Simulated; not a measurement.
The system is Sb.

```
Sb
1.0
    -1.57654    1.57654    2.71194
     1.57654   -1.57654    2.71194
     1.57654    1.57654   -2.71194
Sb
1
Direct
  0.00000 0.00000 0.00000
```

This isn't the form of Sb at room conditions, which is rhombohedral.

| Quantity | Value |
| --- | --- |
| Program | unnamed code |
| Task | relaxation of cell and atoms |
| Functional | r2SCAN |
| Potentials or basis | all-electron LAPW, scalar-relativistic |
| Basis error allowed | 0.001 eV/atom |
| k mesh | 12 × 12 × 12 |
| Occupations | fermi-dirac, width 0.05 eV |
| Spin | no spin polarisation |

At the start: volume 26.96 Å³/atom.

**Question.** How do energy, volume and symmetry change on relaxing?

**Answer.** Over 8 steps the energy falls by 10.8 meV/atom and the volume is 27.80 Å³/atom (+3.1 %); space group I4/mmm (No. 139, to 0.05 Å).

Step by step:
```csv
step,energy change (eV),largest force (eV/Å),volume (Å³)
1,0.0000,0.0000,26.96
2,-0.0038,0.0000,27.69
3,-0.0078,0.0000,27.95
4,-0.0093,0.0000,27.44
5,-0.0105,0.0000,27.68
6,-0.0108,0.0000,27.78
7,-0.0108,0.0000,27.80
8,-0.0108,0.0000,27.80
```

Final structure:
```yaml
crystal:
  lattice:
    - [-1.56324, 1.56324, 2.84390]
    - [1.56324, -1.56324, 2.84390]
    - [1.56324, 1.56324, -2.84390]
  atoms:
    - { symbol: Sb, position: [0.00000, 0.00000, 0.00000] }
```

Time and hardware: the r2SCAN cell relaxation behind this needed 76 s (wall time) on one thread of Arm Neoverse V2, with a peak memory of 0.37 GiB. The command was `dft run input.yaml --threads 1 --pin off --max-ram 3072MiB --backend cpu --events-out ev --progress --plain --runs-dir out`. The host was shared with other jobs. The program was a development build.
